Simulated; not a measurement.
# What a change of settings does to a run on TlPd$_{3}$

The cell comes from COD entry 1522856, which wasn't checked; take it as a given geometry.

First run: DFT, PBE, PAW with the program's default frozen-core files, scalar-relativistic.

Command: `dft run input.yaml --threads 1 --pin off --max-ram 4096MiB --backend cpu --events-out ev --progress --plain --runs-dir out` The run took 51 s on 1 thread of Arm Neoverse V2, on a shared host, peak memory 0.56 GiB.

```yaml
crystal:
  lattice:
    - [-2.073, 2.073, 3.7485]
    - [2.073, -2.073, 3.7485]
    - [2.073, 2.073, -3.7485]
  atoms:
    - { symbol: Tl, position: [0.0, 0.0, 0.0] }
    - { symbol: Pd, position: [0.75, 0.25, 0.5] }
    - { symbol: Pd, position: [0.25, 0.75, 0.5] }
    - { symbol: Pd, position: [0.5, 0.5, 0.0] }
kpoints:
  mp_grid: { grid: [12, 12, 12] }
  band_path:
    path:
      - [0.0, 0.0, 0.0]
      - [0.0, 0.0, 0.5]
      - [0.25, 0.25, 0.25]
      - [0.0, 0.5, 0.0]
      - [0.0, 0.0, 0.0]
      - [0.5, 0.5, -0.5]
      - [0.3264581143, 0.6735418857, -0.3264581143]
      - [-0.3264581143, 0.3264581143, 0.3264581143]
      - [0.0, 0.0, 0.0]
    npoints: 14
scf:
  occupations: { method: fermi_dirac, width: 0.08 }
hamiltonian:
  xc: pbe
  pseudopotentials: { kind: paw }
output:
  forces: true
  stress: true
  eigenvalues: true
  efg: { contact_densities: true }
  populations: true
  bader: true
  dos: { projected: true, de: 0.2, e_range: [-14, 8] }
  write_density: true
  write_potential: true
  elf: true
  volumetric_format: npy
```

Result: converged; pressure 8.51 GPa; 6 SCF iterations.

Spin polarisation is left out, and whether a magnetic state lies lower isn't shown here.

Spin–orbit coupling is left out, though it moves levels of the heavy atoms by tenths of an eV or more.

The input is then changed:

```diff
@@ -25,4 +25,5 @@
 scf:
   occupations: { method: fermi_dirac, width: 0.08 }
+  lower_state_search: standard
 hamiltonian:
   xc: pbe
@@ -34,6 +35,4 @@
   efg: { contact_densities: true }
   populations: true
-  bader: true
-  dos: { projected: true, de: 0.2, e_range: [-14, 8] }
   write_density: true
   write_potential: true
```

Problem. Predict the outcome of the changed run.

Solution. It converged; energy at zero smearing 0.0 meV/atom from the first run; pressure 8.51 GPa; 6 SCF iterations.
